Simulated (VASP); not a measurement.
# TaP (I4_1md) in VASP: notebook, part 2 of 2

VASP 6.6.1.

## 3. Relaxation of cell and atoms, PBE

This run uses another cell than the first one, of 15.89 Å³/atom, 1.008 times its volume.

INCAR reads:

```
PREC = Accurate
ENCUT = 600
EDIFF = 1E-7
ISMEAR = 1
SIGMA = 0.1
LREAL = False
LASPH = True
NELM = 80
ALGO = Normal
ISIF = 3
LWAVE = False
LCHARG = False
GGA = PE
IBRION = 2
NSW = 90
EDIFFG = -0.005
KPAR = 2
```

KPOINTS reads:

```
Automatic mesh
0
Gamma
  16 16 16
```

POSCAR reads:

```
TaP                                     
1.0
   -1.6684005458      1.6684005458      5.7070903657
    1.6684005458     -1.6684005458      5.7070903657
    1.6684005458      1.6684005458     -5.7070903657
  Ta              P             
     2     2
Direct
     0.7495301024207522    0.2495301024207522    0.5000000000000000
     0.9995301024207522    0.9995301024207522    0.0000000000000000
     0.1664718875792459    0.6664718875792458    0.5000000000000000
     0.4164718875792459    0.4164718875792459    0.0000000000000000
```

Potentials or basis: VASP PAW PBE potentials, release 64 (Ta_pv, P).

Launch:

```bash
$ cat potpaw_PBE.64/Ta_pv/POTCAR potpaw_PBE.64/P/POTCAR > POTCAR
$ mpirun -np 2 vasp_std > vasp.out
```

OUTCAR:

```text
PREC = Accurate
   ENCUT = 600
   EDIFF = 1E-7
   ISMEAR = 1
   LREAL = False
   LASPH = True
   NELM = 80
   ISIF = 3
   GGA = PE
   IBRION = 2
   NSW = 90
   EDIFFG = -0.005

 ion  position               nearest neighbor table
   1  0.750  0.250  0.500-   4 2.53   4 2.53   3 2.54   3 2.54   3 2.54   3 2.54   2 3.31   2 3.31
                             2 3.31   2 3.31
   2  1.000  1.000  0.000-   3 2.53   3 2.53   4 2.54   4 2.54   4 2.54   4 2.54   1 3.31   1 3.31
                             1 3.31   1 3.31
   3  0.166  0.666  0.500-   2 2.53   2 2.53   1 2.54   1 2.54   1 2.54   1 2.54
   4  0.416  0.416  0.000-   1 2.53   1 2.53   2 2.54   2 2.54   2 2.54   2 2.54

  LATTYP: Found a body centered tetragonal cell.
 ALAT       =     3.3368010916
 C/A-ratio  =     3.4206955758

  Lattice vectors:

[... 308 lines left out ...]
  free energy    TOTEN  =       -38.18822754 eV

  energy without entropy =      -38.18822620  energy(sigma->0) =      -38.18822709

 E-fermi :   7.7926     XC(G=0): -12.1149

 val. band max:        7.7923073726   @ k =  -0.1250  -0.4375   0.1250
 cond. band min:       7.7997743460   @ k =  -0.1875   0.3125   0.1875
 fundamental gap:      0.0074669734
 Fermi energy:         7.7925715264

 k-point     1 :       0.0000    0.0000    0.0000
  band No.  band energies     occupation
      1     -26.9754      2.00000
      2     -26.8420      2.00000
      3     -26.8420      2.00000
      4     -26.6991      2.00000
      5     -26.6991      2.00000
      6     -26.6555      2.00000
[... 541 lines left out ...]
     19      10.4892      0.00000
     20      10.6375      0.00000

 [... further k-points ...]

------------------------ aborting loop because EDIFF is reached ----------------------------------------

  FORCE on cell =-STRESS in cart. coord.  units (eV):
  Direction    XX          YY          ZZ          XY          YZ          ZX
  --------------------------------------------------------------------------------------
  -------------------------------------------------------------------------------------
  Total        0.0113378      0.0113378      0.0116707      0.0000000      0.0000000      0.0000000
  in kB        0.2858872      0.2858872      0.2942821      0.0000000      0.0000000      0.0000000
  external PRESSURE =       0.2886855 kB  Pullay stress =       0.0000000 kB
[... 19 lines left out ...]
  FREE ENERGIE OF THE ION-ELECTRON SYSTEM (eV)
  ---------------------------------------------------
  free  energy   TOTEN  =       -38.1882275395 eV

  energy  without entropy=      -38.1882262023  energy(sigma->0) =      -38.18822709

 reached required accuracy - stopping structural energy minimisation
```

CONTCAR:

```text
TaP
   1.00000000000000
    -1.6687272371878179    1.6687272371878179    5.7044387148395357
     1.6687272371878179   -1.6687272371878179    5.7044387148395357
     1.6687272371878179    1.6687272371878179   -5.7044387148395357
  Ta              P
     2     2
Direct
     0.7494830161129201    0.2494830161129200    0.5000000000000000
     0.9994830161129201    0.9994830161129201    0.0000000000000000
     0.1665189738870780    0.6665189738870779    0.5000000000000000
     0.4165189738870780    0.4165189738870780    0.0000000000000000

  0.00000000E+00  0.00000000E+00  0.00000000E+00
  0.00000000E+00  0.00000000E+00  0.00000000E+00
  0.00000000E+00  0.00000000E+00  0.00000000E+00
  0.00000000E+00  0.00000000E+00  0.00000000E+00
```

It took 29 min on 2 MPI ranks of Intel Xeon Platinum 8488C (Sapphire Rapids), shared host; peak memory 0.73 GiB.

Results:

- Free energy: -38.1882 eV
- Energy gained by relaxing: 0.0 meV/atom
- Ionic steps: 4
- Pressure after relaxing: 0.0 GPa
- Band gap on the k mesh: none (metal or under the smearing width)

Forces on the atoms (eV/Å):
```
Ta   0.000  0.000  0.002
Ta   0.000  0.000  0.002
P    0.000  0.000 -0.002
P    0.000  0.000 -0.002
```

Final structure:
```cif
data_structure
_symmetry_space_group_name_H-M 'P 1'
_symmetry_Int_Tables_number 1
_cell_length_a 6.1733
_cell_length_b 6.1733
_cell_length_c 6.1733
_cell_angle_alpha 148.634
_cell_angle_beta 148.634
_cell_angle_gamma 44.950
_cell_volume 63.54
loop_
_atom_site_label
_atom_site_type_symbol
_atom_site_fract_x
_atom_site_fract_y
_atom_site_fract_z
_atom_site_occupancy
Ta1 Ta 0.74948 0.24948 0.50000 1
Ta2 Ta 0.99948 0.99948 0.00000 1
P1 P 0.16652 0.66652 0.50000 1
P2 P 0.41652 0.41652 0.00000 1
```

Spin-orbit coupling is left out, which matters for the levels of Ta.

## 4. Relaxation of cell and atoms, RPBE

INCAR reads:

```
SYSTEM = TaP
ALGO = Normal ; EDIFF = 1E-6
EDIFFG = -0.01 ; ENCUT = 600
GGA = RP ; IBRION = 2
ISIF = 3 ; ISMEAR = 1
KPAR = 2 ; LASPH = .TRUE.
LCHARG = .FALSE. ; LREAL = .FALSE.
LWAVE = .FALSE. ; NELM = 80
NSW = 90 ; PREC = Accurate
SIGMA = 0.1
```

KPOINTS reads:

```
k-points
0
G
  16 16 16
  0 0 0
```

POSCAR reads:

```
TaP
1.0
   -1.6624996000      1.6624996000      5.7006965200
    1.6624996000     -1.6624996000      5.7006965200
    1.6624996000      1.6624996000     -5.7006965200
Ta P
2 2
Direct
    0.7495844200      0.2495844200      0.5000000000
    0.9995844200      0.9995844200      0.0000000000
    0.1664175700      0.6664175700      0.5000000000
    0.4164175700      0.4164175700      0.0000000000
```

Launch:

```bash
$ cat potpaw_PBE.64/Ta_pv/POTCAR potpaw_PBE.64/P/POTCAR > POTCAR
$ mpirun -np 2 vasp_std > vasp.out
```

Wall time 43 min (2 MPI ranks of Intel Xeon Platinum 8375C at 2.90GHz (Ice Lake), shared host); peak memory 0.72 GiB.

Results (log left out):

- Free energy: -36.4013 eV
- Relaxed volume: 16.11 Å³/atom
- Relaxed cell: a = 6.207 Å, b = 6.207 Å, c = 6.207 Å, α = 148.67°, β = 148.67°, γ = 44.89°
- Space group after relaxing (to 0.05 Å): I4_1md (No. 109)
- Energy gained by relaxing: 4.9 meV/atom
- Ionic steps: 3
- Pressure after relaxing: 0.0 GPa
- Largest force after relaxing: 0.007 eV/Å
- Band gap on the k mesh: none (metal or under the smearing width)

Forces on the atoms (eV/Å):
```
Ta   0.000  0.000 -0.007
Ta   0.000  0.000 -0.007
P    0.000  0.000  0.007
P    0.000  0.000  0.007
```

Step by step:
| step | energy change (eV) | largest force (eV/Å) | pressure (GPa) | volume (Å³) |
| --- | --- | --- | --- | --- |
| 1 | 0.0000 | 0.0088 | 4.58 | 63.02 |
| 2 | 0.0527 | 0.0004 | -7.81 | 67.23 |
| 3 | -0.0196 | 0.0070 | -0.05 | 64.43 |

Final structure:
```
CELL_PARAMETERS angstrom
-1.67563 1.67563 5.73645
1.67563 -1.67563 5.73645
1.67563 1.67563 -5.73645
ATOMIC_POSITIONS crystal
Ta 0.74957 0.24957 0.50000
Ta 0.99957 0.99957 0.00000
P 0.16643 0.66643 0.50000
P 0.41643 0.41643 0.00000
```

Levels at points of the mesh, in eV from the Fermi level:
```tsv
k point	band 12	band 13	band 14	band 15	band 16	band 17	band 18	band 19	band 20
(0.00, 0.00, 0.00)	-2.53	-2.42	-1.92	-1.64	-1.64	1.02	1.94	2.53	3.12
(0.50, 0.00, 0.00)	-3.48	-2.52	-2.39	-1.68	-0.29	0.13	1.48	2.49	2.94
(0.50, 0.50, 0.00)	-5.10	-3.25	-3.25	-1.02	-1.02	3.36	3.36	3.53	3.53
(0.50, 0.50, 0.50)	-2.96	-2.95	-2.95	-0.96	-0.96	1.44	1.44	2.72	2.72
```

Caveat: the PAW data sets were made with another functional, which shifts forces and pressure a little. Spin-orbit coupling is left out, which matters for the levels of Ta.

## 5. Relaxation of cell and atoms, RPBE

This run uses another cell than the first one, of 16.11 Å³/atom, 1.022 times its volume.

INCAR, as its differences from that of step 4:

```diff
@@ -1,4 +1,4 @@
 SYSTEM = TaP
-ALGO = Normal ; EDIFF = 1E-6
-EDIFFG = -0.01 ; ENCUT = 600
+ALGO = Normal ; EDIFF = 1E-7
+EDIFFG = -0.005 ; ENCUT = 600
 GGA = RP ; IBRION = 2
```

KPOINTS is that of step 4.

POSCAR reads:

```
TaP                                     
1.0
   -1.6756262957      1.6756262957      5.7364483311
    1.6756262957     -1.6756262957      5.7364483311
    1.6756262957      1.6756262957     -5.7364483311
  Ta              P             
     2     2
Direct
     0.7495714339878783    0.2495714339878783    0.5000000000000000
     0.9995714339878783    0.9995714339878783    0.0000000000000000
     0.1664305560121197    0.6664305560121198    0.5000000000000000
     0.4164305560121197    0.4164305560121197    0.0000000000000000
```

Potentials or basis: VASP PAW PBE potentials, release 64 (Ta_pv, P).

Launch:

```bash
$ cat potpaw_PBE.64/Ta_pv/POTCAR potpaw_PBE.64/P/POTCAR > POTCAR
$ mpirun -np 2 vasp_std > vasp.out
```

OUTCAR:

```text
SYSTEM = TaP
   EDIFF = 1E-7
   EDIFFG = -0.005
   ENCUT = 600
   GGA = RP
   IBRION = 2
   ISIF = 3
   ISMEAR = 1
   LASPH = .TRUE.
   LREAL = .FALSE.
   NELM = 80
   NSW = 90
   PREC = Accurate

 ion  position               nearest neighbor table
   1  0.750  0.250  0.500-   4 2.54   4 2.54   3 2.55   3 2.55   3 2.55   3 2.55   2 3.32   2 3.32
                             2 3.32   2 3.32
   2  1.000  1.000  0.000-   3 2.54   3 2.54   4 2.55   4 2.55   4 2.55   4 2.55   1 3.32   1 3.32
                             1 3.32   1 3.32
   3  0.166  0.666  0.500-   2 2.54   2 2.54   1 2.55   1 2.55   1 2.55   1 2.55
   4  0.416  0.416  0.000-   1 2.54   1 2.54   2 2.55   2 2.55   2 2.55   2 2.55

  LATTYP: Found a body centered tetragonal cell.
 ALAT       =     3.3512525914
 C/A-ratio  =     3.4234652117

  Lattice vectors:

 A1 = (  -1.6756262957,   1.6756262957,   5.7364483311)
 A2 = (   1.6756262957,  -1.6756262957,   5.7364483311)
[... 270 lines left out ...]
  energy without entropy =      -36.40149111  energy(sigma->0) =      -36.40150779

 E-fermi :   7.7523     XC(G=0): -12.0066

 val. band max:        7.7453074906   @ k =  -0.2500   0.2500   0.2500
 cond. band min:       7.7569169730   @ k =  -0.1250  -0.4375   0.1250
 fundamental gap:      0.0116094824
 Fermi energy:         7.7523361407

 k-point     1 :       0.0000    0.0000    0.0000
  band No.  band energies     occupation
      1     -27.0889      2.00000
      2     -26.9658      2.00000
      3     -26.9658      2.00000
      4     -26.8300      2.00000
      5     -26.8300      2.00000
      6     -26.7890      2.00000
[... 541 lines left out ...]
     19      10.3981      0.00000
     20      10.5399      0.00000

 [... further k-points ...]

------------------------ aborting loop because EDIFF is reached ----------------------------------------

  FORCE on cell =-STRESS in cart. coord.  units (eV):
  Direction    XX          YY          ZZ          XY          YZ          ZX
  --------------------------------------------------------------------------------------
  -------------------------------------------------------------------------------------
  Total        0.0158046      0.0158046      0.0024906      0.0000000      0.0000000      0.0000000
  in kB        0.3931833      0.3931833      0.0619597      0.0000000      0.0000000      0.0000000
  external PRESSURE =       0.2827754 kB  Pullay stress =       0.0000000 kB
[... 19 lines left out ...]
  FREE ENERGIE OF THE ION-ELECTRON SYSTEM (eV)
  ---------------------------------------------------
  free  energy   TOTEN  =       -36.4015161326 eV

  energy  without entropy=      -36.4014911055  energy(sigma->0) =      -36.40150779

 reached required accuracy - stopping structural energy minimisation
```

CONTCAR:

```text
TaP
   1.00000000000000
    -1.6754403262157049    1.6754403262157049    5.7356420242738304
     1.6754403262157049   -1.6754403262157049    5.7356420242738304
     1.6754403262157049    1.6754403262157049   -5.7356420242738304
  Ta              P
     2     2
Direct
     0.7495538753113888    0.2495538753113888    0.5000000000000000
     0.9995538753113888    0.9995538753113888    0.0000000000000000
     0.1664481146886092    0.6664481146886092    0.5000000000000000
     0.4164481146886092    0.4164481146886092    0.0000000000000000

  0.00000000E+00  0.00000000E+00  0.00000000E+00
  0.00000000E+00  0.00000000E+00  0.00000000E+00
  0.00000000E+00  0.00000000E+00  0.00000000E+00
  0.00000000E+00  0.00000000E+00  0.00000000E+00
```

Wall time 32 min (2 MPI ranks of Intel Xeon Platinum 8375C at 2.90GHz (Ice Lake), shared host); peak memory 0.72 GiB.

Results:

- Free energy: -36.4015 eV
- Relaxed volume: 16.10 Å³/atom
- Relaxed cell: a = 6.206 Å, b = 6.206 Å, c = 6.206 Å, α = 148.67°, β = 148.67°, γ = 44.89°
- Space group after relaxing (to 0.05 Å): I4_1md (No. 109)
- Energy gained by relaxing: 0.0 meV/atom
- Ionic steps: 3
- Pressure after relaxing: 0.0 GPa
- Band gap on the k mesh: none (metal or under the smearing width)

Forces in eV/Å, atoms in the order of the input:
```
Ta   0.000  0.000 -0.002
Ta   0.000  0.000 -0.002
P    0.000  0.000  0.002
P    0.000  0.000  0.002
```

Final structure:
```
Ta P
1.0
    -1.67544    1.67544    5.73564
     1.67544   -1.67544    5.73564
     1.67544    1.67544   -5.73564
Ta P
2 2
Direct
  0.74955 0.24955 0.50000
  0.99955 0.99955 0.00000
  0.16645 0.66645 0.50000
  0.41645 0.41645 0.00000
```

Caveat: the PAW data sets were made with another functional, which shifts forces and pressure a little. Spin-orbit coupling is left out, which matters for the levels of Ta.
